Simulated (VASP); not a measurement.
Na3P, 16 atoms in the cell. The typed cell holds 16 atoms: a = 5.078 Å, b = 8.795 Å, c = 8.970 Å, α = 90.00°, β = 90.00°, γ = 90.00°. 

```yaml
Program: VASP 6.6.1
Task: single point
Functional: PBE
Potentials_or_basis: VASP PAW PBE potentials, release 64 (Na_pv, P)
Cutoff: 520 eV
k_mesh: 2 × 2 × 2, shifted
Occupations: fermi-dirac, width 0.1551 eV
Spin: no spin polarisation
Dipole_correction: no
Further_INCAR_settings: LREAL = Auto; ALGO = Fast; EDIFF = 1e-06; NBANDS = 66
```

Potentials or basis: VASP PAW PBE potentials, release 64 (Na_pv, P).

Launch:

```bash
$ cat potpaw_PBE.64/Na_pv/POTCAR potpaw_PBE.64/P/POTCAR > POTCAR
$ mpirun -np 1 vasp_std > vasp.out
```

Hardware: 1 thread of Intel(R) Xeon(R) Platinum 8488C (Sapphire Rapids) (shared host).

**Question.** Estimate the wall time of this run.

**Answer.** It took 2 min on 1 thread of Intel(R) Xeon(R) Platinum 8488C (Sapphire Rapids), on a shared host, peak memory 0.42 GiB. Counts: scf iterations 16, k points 4.
